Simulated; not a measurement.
**Ta2CN: convergence with k mesh**

Input of the first run (k mesh 3 × 3 × 2); the others differ in this setting and in those tied to it:

Contents of input.yaml:

```yaml
crystal:
  lattice:
    - [3.146767, 0.0, 0.0]
    - [0.0, 3.146767, 0.0]
    - [0.0, 0.0, 4.4577]
  atoms:
    - { symbol: Ta, position: [0.5, 0.5, 0.5] }
    - { symbol: Ta, position: [0.0, 0.0, 0.0] }
    - { symbol: "N", position: [0.5, 0.5, 0.0] }
    - { symbol: C, position: [0.0, 0.0, 0.5] }
hamiltonian:
  xc: lda
  pseudopotentials: { kind: paw }
  hubbard: { sites: [{ species: Ta, l: d, u_eff: 5.3 }] }
kpoints:
  mp_grid: { grid: [3, 3, 2] }
scf:
  occupations: { method: fermi_dirac, width: 0.1 }
output:
  forces: true
  stress: true
  eigenvalues: true
```

Potentials or basis: built-in PAW.

Command:

```sh
$ dft run input.yaml --threads 2 --pin off --max-ram 5632MiB --backend cpu --events-out ev --progress --plain --runs-dir out
```

The cell comes from a database or a generator and needn't be the stable form of this composition.

Hardware: 2 threads of Arm Neoverse V1, with other jobs on the host.

Task: The values tried are 3 × 3 × 2, 3 × 3 × 3, 4 × 4 × 3, 5 × 5 × 4, 6 × 6 × 5, 8 × 8 × 6, 10 × 10 × 7, 12 × 12 × 8, 14 × 14 × 10, loosest first. From which on does the pressure stay within 0.1 GPa of the tightest run that finished?

Result: From 10 × 10 × 7 on.

| k mesh | energy less the tightest run, at zero smearing (meV/atom) | pressure (GPa) | SCF cycles | CPU time (s) | peak memory (GiB) |
| --- | --- | --- | --- | --- | --- |
| 3 × 3 × 2 | 150.32 | -7.99 | 11 | 2.3 | 0.28 |
| 3 × 3 × 3 | 134.37 | -9.03 | 13 | 2.4 | 0.28 |
| 4 × 4 × 3 | 19.41 | -11.65 | 11 | 2.9 | 0.3 |
| 5 × 5 × 4 | 5.00 | -11.60 | 10 | 3.5 | 0.31 |
| 6 × 6 × 5 | 1.86 | -11.68 | 11 | 5.2 | 0.34 |
| 8 × 8 × 6 | -8.53 | -11.92 | 10 | 8.2 | 0.39 |
| 10 × 10 × 7 | -1.11 | -11.75 | 10 | 11 | 0.42 |
| 12 × 12 × 8 | 1.54 | -11.72 | 10 | 17 | 0.51 |
| 14 × 14 × 10 | 0.00 | -11.75 | 10 | 26 | 0.62 |

Not settled before the last step: the energy (to 1 meV/atom). Meshes of other sizes hit other points, so gaps and Fermi surfaces needn't settle smoothly. The tightest run that finished is the yardstick and may itself not be fully converged.

Caveat, for the tightest run too: the pressure holds a Pulay correction of +0.5 GPa for the finite cutoff; U without spin polarisation on a metal has little footing; the PAW data sets come from PBE, with cores solved anew for the run's functional, which leaves a small shift of forces and pressure. Spin-orbit coupling is left out, which matters for the levels of Ta.
